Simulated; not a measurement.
**Structures of ZrO2: which is lowest?**

Plane-wave DFT with scalar-relativistic PAW potentials, cutoff 420 eV, Γ-centred meshes chosen by cell and gap, Gaussian smearing with energies taken to zero width. Every cell was relaxed (cell and atoms) in a run of its own, within the symmetry of its start. Functional: PBE+D3(BJ).

Relaxed structures (starts from databases or built by putting these elements on another compound's sites):
A. P-3m1, 3 atoms in the computed cell, a = 3.263 Å, c = 4.600 Å; sites (symmetry × multiplicity) Zr -3m. × 1, O 3m. × 2; start: built
B. P4_2/nmc, 6 atoms in the computed cell, a = 3.601 Å, c = 5.222 Å; sites (symmetry × multiplicity) Zr -4m2 × 2, O 2mm. × 4; start: database
C. Fm-3m, 3 atoms in the computed cell, a = 5.087 Å; sites (symmetry × multiplicity) Zr m-3m × 4, O -43m × 8; start: database

Question: Rank them by energy. Could pressure change the order?

Answer:
```csv
structure,group,E − E(lowest) (meV/atom),V (Å³/atom),gap on mesh (eV)
B,P4_2/nmc,0.0,11.29,4.07
C,Fm-3m,26.3,10.97,3.36
A,P-3m1,252,14.14,3.99
```

B is lowest, 26 meV/atom under C. The two lowest differ in volume by under 3 %, too little for a first-order estimate of what pressure does to that pair (other pairs aren't weighed here); with rigid cells even 3 % in favour of the higher one would need about 12 GPa. Other structures may lie lower than all of these, and vibrations aren't counted.

Time and hardware: 3 timed runs behind this (PBE+D3(BJ) cell relaxation; inputs of 3 to 6 atoms) took 1.1 to 17 s of wall time each, on 1 to 2 threads of various Arm Neoverse and Intel Xeon processors. Launch command of the longest: `dft run input.yaml --threads 2 --pin off --max-ram 5120MiB --backend cpu --events-out ev --progress --plain --runs-dir out`. The hosts were shared with other jobs. The program was a development build.
